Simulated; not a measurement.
# Relaxation of LiSi$_{4}$C$_{4}$

The calculation used DFT PBE, scalar-relativistic, plane waves, PAW. (420 eV cutoff, 3×3×3 k-mesh, Gaussian smearing of 0.01 eV, collinear spin)

What was changed: Li interstitial, charge +0, atoms relaxed at the host's cell.

In a supercell of 9 atoms the defect feels its periodic images, and the cell reads as a metal on the mesh, so a level in the gap can't be told from a carrier in the bands.

Command:

```bash
dft run input.yaml --threads 4 --pin off --max-ram 8192MiB --backend cpu --events-out ev --progress --plain --runs-dir out
```

Input:

```yaml
crystal:
  lattice:
    - [-4.3797259407, 0.0, 0.0]
    - [0.0, 4.3797259407, 0.0]
    - [0.0, 0.0, -4.3797259407]
  atoms:
    - { symbol: Si, position: [0.25, 0.25, 0.25], spin: 0.125 }
    - { symbol: Si, position: [0.75, 0.75, 0.25], spin: 0.125 }
    - { symbol: Si, position: [0.75, 0.25, 0.75], spin: 0.125 }
    - { symbol: Si, position: [0.25, 0.75, 0.75], spin: 0.125 }
    - { symbol: C, position: [0.5, 0.5, 0.0], spin: 0.125 }
    - { symbol: C, position: [0.0, 0.0, 0.0] }
    - { symbol: C, position: [1.0, 0.5, 0.5], spin: 0.125 }
    - { symbol: C, position: [0.5, 0.0, 0.5], spin: 0.125 }
    - { symbol: Li, position: [0.5, 0.5, 0.5], spin: 0.125 }
  host:
    lattice:
      - [0.0, 2.1898629703, 2.1898629703]
      - [2.1898629703, 0.0, 2.1898629703]
      - [2.1898629703, 2.1898629703, 0.0]
    atoms:
      - { symbol: Si, position: [0.25, 0.25, 0.25] }
      - { symbol: C, position: [0.0, 0.0, 0.0] }
basis:
  ecutwfc: 420
  xc_grid: 2
kpoints:
  mp_grid: { grid: [3, 3, 3], shift: [0.0, 0.0, 0.0] }
hamiltonian:
  xc: pbe
scf:
  occupations: { method: gaussian, width: 0.01 }
output:
  forces: true
  stress: false
  eigenvalues: true
  populations: true
  charged_corrections:
    defect_position: [0.5, 0.5, 0.5]
    epsilon: [[10.3878, 0.0, 0.0], [0.0, 10.3878, 0.0], [0.0, 0.0, 10.3878]]
  write_density: true
  write_potential: true
  elf: true
  volumetric_format: npy
magnetization:
  spin_polarized: true
relax:
  adjacent_minimum: "off"
  f_tol: 0.025
  max_steps: 45
```

F is the free energy.

Steps:

```tsv
step	F − F(1) (eV)	largest force component (eV/Å)
1	0.0000	3.147
2	-1.1092	1.648
3	-1.3934	0.565
4	-1.4273	0.020
5	-1.4273	0.020
```

Relaxed structure:

```xyz
9
Lattice="-4.3797 0.0000 0.0000 0.0000 4.3797 0.0000 0.0000 0.0000 -4.3797" Properties=species:S:1:pos:R:3 pbc="T T T"
Si   -1.0268    1.0268   -1.0268
Si   -3.3529    3.3529   -1.0268
Si   -3.3529    1.0268   -3.3529
Si   -1.0268    3.3529   -3.3529
C    -2.1899    2.1899    0.0000
C     0.0000    0.0000    0.0000
C    -4.3797    2.1899   -2.1899
C    -2.1899    0.0000   -2.1899
Li   -2.1899    2.1899   -2.1899
```

The structure is cubic, space group P-43m (No. 215). The conventional cell has a = 4.380 Å, b = 4.380 Å, c = 4.380 Å, α = 90.00°, β = 90.00°, γ = 90.00°. Around Si (site symmetry 3m) lie 4 C at 1.78 to 1.94 Å and 1 Li at 2.01 Å. C (site symmetry -42m) has 4 Si at 1.94 Å and 2 Li at 2.19 Å as nearest neighbours. C (site symmetry -43m) is surrounded by 4 Si at 1.78 Å. Li (site symmetry -43m) is surrounded by 4 Si at 2.01 Å and 6 C at 2.19 Å.

The run converged. Time: 4.3 s on 4 threads of Arm Neoverse V2, with other jobs on the host, peak memory 0.34 GiB.